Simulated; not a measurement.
**Gradients around a point defect in TlBr with oxygen replacing Br**

Defect: oxygen replacing Br, cell charge -1, 24 atoms; a supercell of TlBr (space group Cmcm) built from a computed structure from the Materials Project (it need not be an observed phase), with the ions relaxed around the defect (PBE).

```cif
data_Tl12Br11O
_symmetry_space_group_name_H-M 'Amm2'
_symmetry_Int_Tables_number 38
_cell_length_a 9.9435
_cell_length_b 13.2585
_cell_length_c 12.4445
_cell_angle_alpha 90.000
_cell_angle_beta 90.000
_cell_angle_gamma 90.000
loop_
_atom_site_label
_atom_site_type_symbol
_atom_site_symmetry_multiplicity
_atom_site_Wyckoff_symbol
_atom_site_fract_x
_atom_site_fract_y
_atom_site_fract_z
Tl1 Tl 4 c 0.2381 0.5000 0.2266
Tl3 Tl 8 f 0.3080 0.6298 0.7139
Tl7 Tl 2 b 0.5000 0.5000 0.4736
Tl8 Tl 2 a 0.0000 0.5000 0.4580
Tl9 Tl 4 e 0.5000 0.6719 0.9541
Tl10 Tl 4 d 0.0000 0.6687 0.9378
O O 2 b 0.5000 0.5000 0.6676
Br14 Br 2 a 0.0000 0.5000 0.7055
Br15 Br 4 e 0.5000 0.6698 0.1975
Br16 Br 4 d 0.0000 0.6666 0.1990
Br19 Br 4 c 0.2593 0.5000 0.9694
Br21 Br 8 f 0.2473 0.6683 0.4677
```

One atom of each set is listed; the run and its k-mesh use a cell of 24 atoms with edges of 9.09, 12.44, 9.94 Å.

Computed with an electronic-structure code: DFT, PBE, plane waves and PAW, scalar-relativistic, 420 eV cutoff, Γ-centred 3×3×2 k-points, Fermi–Dirac smearing 0.01 eV, cell charge -1.

V_zz is the principal component of the electric field gradient with the largest magnitude, η = (V_xx − V_yy)/V_zz and C_Q = eQV_zz/h.

Moments used: Q(17O) = -25.58 mb; Q(79Br) = 308.7 mb. A dash for C_Q marks nuclei without such a moment.

Task: List the sites by distance from the defect with their parameters.

Result: The run is not spin-polarised.

| site | atoms alike | distance (Å) | V_zz (10²¹ V/m²) | η | C_Q (MHz) |
| --- | --- | --- | --- | --- | --- |
| O | 1 | 0.00 | -1.33 | 0.74 | 0.820 |
| Tl7 | 1 | 2.41 | -35.5 | 0.10 | – |
| Tl3 | 4 | 2.63 | -13.82 | 0.39 | – |
| Br21 | 4 | 4.18 | -6.08 | 0.54 | -45.4 |
| Tl9 | 2 | 4.23 | -6.54 | 0.80 | – |
| Br15 | 2 | 4.39 | -5.22 | 0.07 | -38.9 |
| Tl10 | 2 | 6.41 | 2.34 | 0.73 | – |
| Br16 | 2 | 6.66 | 1.67 | 0.36 | 12.5 |

The nearest sites are listed, then the nearest (where missing) and the farthest of each element: 8 of 12 sites, with |V_zz| up to 8.90 on the others.

In the pure host the sites of Br and Tl aren't cubic and carry a gradient already, which isn't given here, so their values aren't the defect's effect alone.

The impurity has 5 Tl at 2.41–2.63 Å.

The defect repeats with the cell of 24 atoms, so it feels its images. Tl10 and Br16 lie about as near to a second image as to the first, so V_zz and η there (zeros too) aren't those beside a lone defect. The relaxation keeps the site symmetry mm2 of the start, so the impurity can move only along its axis; a start off the site could end lower. A uniform background compensates the cell's charge. Spin–orbit coupling is left out, which by the program's warning shifts gradients at and beside Tl by some per cent, and by up to a factor of two.

Time and hardware: the run behind this (24 atoms in its input) took 6.5 min (wall time) on one thread of Intel Xeon 6975P-C (Granite Rapids). The command was `dft run input.yaml --threads 1 --pin off --max-ram 3072MiB --backend cpu --events-out ev --progress --plain --runs-dir out`. The machine was shared, and the program was a development build.
